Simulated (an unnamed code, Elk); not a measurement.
Core levels of Ga

```
Ga
1.0
     2.77842    0.00000    0.00000
     0.00000    3.28161    0.00000
    -1.34343    0.00000    3.99027
Ga
2
Direct
  0.86540 0.25000 0.22983
  0.13460 0.75000 0.77017
```

Atoms are numbered in the order listed.

The conventional cell has a = 2.778 Å, b = 3.282 Å, c = 4.210 Å, α = 90.00°, β = 108.61°, γ = 90.00°. Ga (atom 1) is surrounded by 8 Ga at 2.71 to 2.84 Å.

Structure from Materials Project entry mp-10021 (possibly hypothetical), not relaxed further.

Level of theory: DFT, PBE, all-electron APW+lo, Dirac cores, scalar-relativistic bands in Elk 11.2.3 with local patches.

Settings: a Γ-centred 11×9×7 k mesh, Fermi–Dirac smearing of 0.0272 eV, R·Kmax = 8 on the mean sphere radius, lmax = 10, no spin polarisation; the unnamed code's LAPW agrees with Elk's plain run of this crystal in finding no gap (where the two part, Elk's levels and gaps are left out).

Levels are Kohn–Sham eigenvalues in eV below the Fermi level. Cores are solved by the Dirac equation on point nuclei, without Breit or QED terms; the bands are scalar-relativistic. These are initial-state values: measured binding energies are usually larger (except deep s levels of the heaviest atoms), while splittings and shifts carry over better.

Ga1 (sphere radius 2.36 bohr, 29.55 e inside): 1s 10222.8, 2s 1257.57, 2p1/2 1112.71, 2p3/2 1085.06, 3s 143.81, 3p1/2 97.00, 3p3/2 93.38

Task: What are the spin–orbit splittings of the core shells of Ga1?

Result: 2p 27.7 eV, 3p 3.6 eV.

Shifts from these values (positive: deeper below the Fermi level) under changes of the run:

```
               change  Ga1 1s (eV)  Ga1 3p3/2 (eV)
volume scaled by 0.95        +0.05           +0.07
volume scaled by 1.05        -0.04           -0.05
volume scaled by 0.94        +0.07           +0.09
volume scaled by 0.98        +0.02           +0.03
volume scaled by 1.01        -0.01           -0.01
volume scaled by 1.04        -0.03           -0.04
volume scaled by 0.96        +0.04           +0.06
volume scaled by 0.99        +0.01           +0.01
volume scaled by 1.02        -0.02           -0.02
volume scaled by 1.06        -0.04           -0.06
```

Wall times with 2 atoms in the input: unnamed code, 98 s, on one thread of Arm Neoverse N1 (where recorded). The times give a sense of scale. Some hosts were shared with other jobs. The unnamed code was a development build.
